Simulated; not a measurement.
AgBr: how strain makes field gradients

```
CELL_PARAMETERS angstrom
0.00000 2.88605 2.88605
2.88605 0.00000 2.88605
2.88605 2.88605 0.00000
ATOMIC_POSITIONS crystal
Ag 0.50000 0.50000 0.50000
Br 0.00000 0.00000 0.00000
```

Atom numbers follow the list: Ag1, Br2.

The geometry is COD entry 9011682, unchecked; take it as a test cell.

Level of theory: DFT, LDA, all-electron PAW with datasets made for the crystal, scalar-relativistic.

Sampling and basis: a Γ-centred 7×7×7 k mesh, Fermi–Dirac smearing of 0.03 eV, cutoff 260 eV (chosen by the program for this cell), no spin polarisation.

The strain is applied along the Cartesian axes of the cell as listed (the other components stay zero). Fractional coordinates are held (clamped ions).

The columns are Cartesian components of the electric field gradient at the nuclei, in 10²¹ V/m².

Spin–orbit coupling is left out, which moves gradients at and beside heavy atoms by some per cent and at worst by a factor of two.

Only quantities that a quadratic follows smoothly over the whole series are listed; rougher ones are left out.

```
    εzz  Vzz at Ag1  Vzz at Br2
-0.0300       -1.34        3.32
-0.0100       -0.43        1.09
 0.0000        0.00        0.00
 0.0100        0.41       -1.08
```

(1) Fit the series and give the gradient–strain slopes.

(2) One run, at εzz = -0.0200, is withheld. Predict its row.

Answers

(1) Least-squares fits y = p0 + p1 x + p2 x² to the rows give Vzz at Ag1: p1 = 42, p2 = -89; Vzz at Br2: p1 = -109, p2 = 73. The slopes p1 are in 10²¹ V/m² per unit strain, for clamped ions.

(2) The fits give -0.88, 2.20; the run gave -0.87, 2.20.

Cost: 5 timed runs behind this (inputs of 2 atoms) took 4.2 to 7.5 s of wall time each (median 4.2 s), on one thread of Arm Neoverse V2. Launch command: `dft run input.yaml --threads 1 --pin off --max-ram 3072MiB --backend cpu --events-out ev --progress --plain --runs-dir out`. The hosts were shared with other jobs. The program was a development build.
